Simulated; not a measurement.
Crystal: GaSb.

```xyz
2
Lattice="0.0000 3.0590 3.0590 3.0590 0.0000 3.0590 3.0590 3.0590 0.0000" Properties=species:S:1:pos:R:3 pbc="T T T"
Sb    4.5885    4.5885    4.5885
Ga    0.0000    0.0000    0.0000
```

Base run:

| Item | Value |
| --- | --- |
| Program | unnamed code |
| Functional | BLYP |
| Potentials or basis | all-electron LAPW, scalar-relativistic |
| Cutoff | 279 eV |
| Density cutoff | 1114 eV |
| Basis error allowed | 0.001 eV/atom |
| k mesh | 8 × 8 × 8 |
| Occupations | fermi-dirac, width 0.05 eV |
| Spin | no spin polarisation |

Its results: pressure 5.3 GPa.

Problem. After a change of settings the same cell gave: pressure 0.4 GPa. Which change was it?
A. functional from BLYP to PBE; occupations from fermi-dirac, width 0.05 eV to gaussian, width 0.018 eV
B. functional from BLYP to PBE
C. functional from BLYP to r2SCAN
D. functional from BLYP to revPBE

Solution. C.

Not every run made on this cell is shown here.

Timing: 11 timed runs behind this (inputs of 2 atoms) took 13 to 67 s of wall time each (median 24 s), on one thread of various Arm Neoverse and Intel Xeon processors. The hosts were shared with other jobs. The program was a development build.
